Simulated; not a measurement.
Clean, relaxed (001) surface of Si2Mo, space group I4/mmm (No. 139) (top face towards +c; atoms held fixed, by place in the list: 1, 2, 3):

```yaml
crystal:
  lattice:
    - [3.19007, 0.00000, 0.00000]
    - [0.00000, 3.19007, 0.00000]
    - [0.00000, 0.00000, 23.49082]
  atoms:
    - { symbol: Si, position: [0.00000, 0.00000, 0.36184] }
    - { symbol: Mo, position: [0.50000, 0.50000, 0.41676] }
    - { symbol: Si, position: [0.00000, 0.00000, 0.47168] }
    - { symbol: Si, position: [0.50000, 0.50000, 0.52523] }
    - { symbol: Mo, position: [0.00000, 0.00000, 0.58079] }
    - { symbol: Si, position: [0.50000, 0.50000, 0.63164] }
```

Theory: DFT PBEsol, scalar-relativistic, plane waves, PAW. Plane waves to 420 eV, a k mesh through Γ of 9×9×1 on the computed 6-atom cell and Gaussian smearing (0.10 eV); no spin polarisation. The cell repeats along c with a dipole correction in the vacuum.

With the adsorbate the run is spin-polarised, so any moments that the slab's own atoms take up count into E_ads.

Ni (atom) is adsorbed on the top face, one adsorbate per 10.2 Å², and relaxed from 3 starting sites (fractions of a and b). E_ads counts from the clean slab and the free adsorbate (spin-polarised where it has unpaired electrons); negative means bound. Heights count from the highest slab atom after relaxation. Δφ is the top face's. Δp counts per cell along +c. Bonded neighbours lie within 1.25 times the sum of covalent radii (1.35 for H) and, on that scale, within 12 % of the closest. With the adsorbate the cell is lengthened along c to keep the vacuum.

```csv
start,ends at,E_ads (eV),height (Å),shortest contact,Δφ (eV),Δp (e·Å)
"top (Si) at (0.50, 0.50)","(0.50, 0.50), 1 bonded neighbour (Si)",-3.79,2.10,Ni–Si 2.10 Å,-0.34,+0.016
"bridge (Si-Si) at (0.00, 0.50)","(0.00, 0.50), 2 bonded neighbours (Si)",-5.05,1.42,Ni–Si 2.13 Å,-0.02,+0.001
"hollow (over Mo) at (0.00, 0.00)","(0.00, 0.00), 1 bonded neighbour (Mo)",-5.38,0.90,Ni–Si 2.43 Å,+0.15,-0.008
```

Among the sites tried, the lowest end comes from the hollow (over Mo) at (0.00, 0.00) start; other sites may lie lower.

Each end is the local minimum or symmetric point that its start leads to. The slab is only 6.5 Å thick, so the energies aren't converged with thickness.

Wall times, where recorded: PBEsol cell relaxation (3 atoms), 3.2 min; PBEsol relaxation (4 runs, 6 to 7 atoms), 18 s to 5.8 min each; PBEsol single point, 6.1 min. They ran on one thread of various Arm Neoverse and Intel Xeon processors (where recorded). The times give a sense of scale, and aren't a controlled comparison. Some hosts were shared, and the program was a development build.
